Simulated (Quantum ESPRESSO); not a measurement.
The system is LaAg.

```
La Ag
1.0
     3.76000    0.00000    0.00000
     0.00000    3.76000    0.00000
     0.00000    0.00000    3.76000
La Ag
1 1
Direct
  0.50000 0.50000 0.50000
  0.00000 0.00000 0.00000
```

```yaml
Program: Quantum ESPRESSO 7.5
Task: single point
Functional: PBE
Potentials_or_basis: SSSP 1.3 efficiency PBE
Cutoff: 816 eV
Density_cutoff: 5987 eV
k_mesh: 7 × 7 × 7
Occupations: fermi-dirac, width 0.05 eV
Spin: no spin polarisation
```

On this cell: pressure 3.2 GPa; largest force zero by symmetry; band gap on the k mesh none (metal or under the smearing width).

The same run follows on a disturbed copy (atoms moved at random, drawn with an rms of 0.05 Å):

```
CELL_PARAMETERS angstrom
3.76000 0.00000 0.00000
0.00000 3.76000 0.00000
0.00000 0.00000 3.76000
ATOMIC_POSITIONS crystal
La 0.49446 0.48758 0.49158
Ag 0.00205 0.00561 0.00490
```

Q: What changes?

A: The energy (extrapolated to zero smearing) moves by +5.0 meV/atom; pressure 3.3 GPa; largest force 0.227 eV/Å; band gap on the k mesh none (metal or under the smearing width).

Forces on the atoms (eV/Å):
```
La   0.073  0.173  0.128
Ag  -0.073 -0.173 -0.128
```

Stress tensor (GPa, compression positive):
```
3.36 0.05 0.04
0.05 3.32 0.09
0.04 0.09 3.34
```

Of two timed runs behind this (PBE single point; inputs of 2 atoms), the shorter needed 55 s of wall time and the longer 3.7 min, on one thread of Arm Neoverse V2. Launch command of the longer: `OMP_NUM_THREADS=1 pw.x -in pw.in > pw.out`. The hosts were shared with other jobs, which can slow a run.
